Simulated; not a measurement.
HC: a run of the program with trial settings.

```yaml
crystal:
  lattice:
    - [2.5281676507, 0.0, 0.0]
    - [-1.2640838253, 2.1894574105, 0.0]
    - [0.0, 0.0, 4.8734453]
  atoms:
    - { symbol: H, position: [0.3333333333, 0.6666666667, 0.77382808] }
    - { symbol: H, position: [0.6666666667, 0.3333333333, 0.22617192] }
    - { symbol: C, position: [0.3333333333, 0.6666666667, 0.54708427] }
    - { symbol: C, position: [0.6666666667, 0.3333333333, 0.45291573] }
basis:
  ecutwfc: "17 Ry"
kpoints:
  mp_grid: { grid: [12, 12, 6] }
hamiltonian:
  xc: pbe
scf:
  occupations: { method: gaussian, width: 0.1 }
  eigensolver: { kind: davidson, full_accuracy: true }
  convergence: { dr2_threshold: "1e-9 eV" }
  max_iter: 81
output:
  forces: true
  stress: true
  eigenvalues: true
accuracy: medium
```

Command:

```bash
dft run input.yaml --threads 1 --pin off --max-ram 1331MiB --backend cpu --events-out ev --progress --plain --runs-dir out
```

From the log (HF is the Harris–Foulkes energy, dr2 the density residual in eV):

```text
Warning: basis.ecutwfc = 231.2967 eV is below the records' recommended 420 eV, and the density's cutoff is lower with it unless basis.ecutrho_ratio is high enough to keep the records' density cutoff: compare with a run at a higher cutoff
Warning: output.stress: scf.convergence.dr2_threshold = 1e-9 eV is looser than the 4e-10 eV advised for a printed stress (1e-10 eV for each atom of the cell: 4). What an SCF threshold leaves in a stress goes as its square root, and in the free energy as the threshold itself …
Pseudopotential: H, paw, valence charge 1, recommended cutoff 420 eV (normal)
Pseudopotential: C, paw, valence charge 4, recommended cutoff 420 eV (normal)
Crystal: 4 atoms, lattice volume = 26.976 Å³
Basis set: ecut = 231.2967 eV, 223 PW (Γ), exchange–correlation on 30×30×50 points (8 copies of the dense FFT grid, shifted against one another)
Bands: 9, of which v1, the nominal top of the filled ones, is band 5 counted from 1 (4 counted from 0)
Symmetry: 12 space group operations
Space group: P-3m1 (ITA 164), of the structure as read, at distance tolerance 3.0e-5 Å
k-points: 100 of 864
Initial density: superposition of atomic densities, corrected by the library's trained network
SCF iter   1: HF=-532.301822 eV  Δρ=2.81e-2  dr2=5.72e-2  reapply=11
SCF iter   2: HF=-532.308531 eV  Δρ=1.29e-2  dr2=1.05e-2
SCF iter   3: HF=-532.314926 eV  Δρ=2.49e-3  dr2=1.17e-3
SCF iter   4: HF=-532.314918 eV  Δρ=5.43e-4  dr2=2.57e-5
SCF iter   5: HF=-532.314987 eV  Δρ=2.80e-5  dr2=8.52e-8
SCF iter   6: HF=-532.314987 eV  Δρ=3.87e-6  dr2=2.63e-9
SCF iter   7: F=-532.314988 eV  HF=-532.314988 eV  Δρ=2.65e-7  dr2=1.54e-11
SCF 1 converged in 7 iterations: F = -532.314988 eV  dr2 = 1.54e-11
  Residual-converged pass: ⟨swp⟩=2.1  max |occ|·‖R‖ = 6.7e-7 eV (tolerance 6.7e-7 eV) dr2=1.57e-11  dr2_onsite=1.23e-13  max |Δocc| = 8.0e-121
SCF converged after 7 iterations
Free energy (F): -532.314988 eV
E sigma→0 (E₀):  -532.314988 eV
Fermi energy:    5.223507 eV
--- Forces (eV/Å), atoms counted from 1 ---
  atom   1  H      0.00000000     0.00000000     0.30628858
  atom   2  H     -0.00000000    -0.00000000    -0.30628858
  atom   3  C     -0.00000000     0.00000000     0.47642247
  atom   4  C      0.00000000    -0.00000000    -0.47642247
--- Stress (GPa, compression-positive) ---
       14.334103      -0.000000       0.000000
       -0.000000      14.334103      -0.000000
        0.000000      -0.000000       6.463896
  P = ⅓ Tr σ = 11.7107 GPa (117.107 kbar)
```

These settings were drawn at random to show what each does; none of the numbers is a converged property of the crystal.

Cost: of two timed runs behind this (PBE single point; inputs of 4 atoms), the shorter needed 1 s of wall time and the longer 1.4 s, on one thread (processor not recorded). The program was a development build.
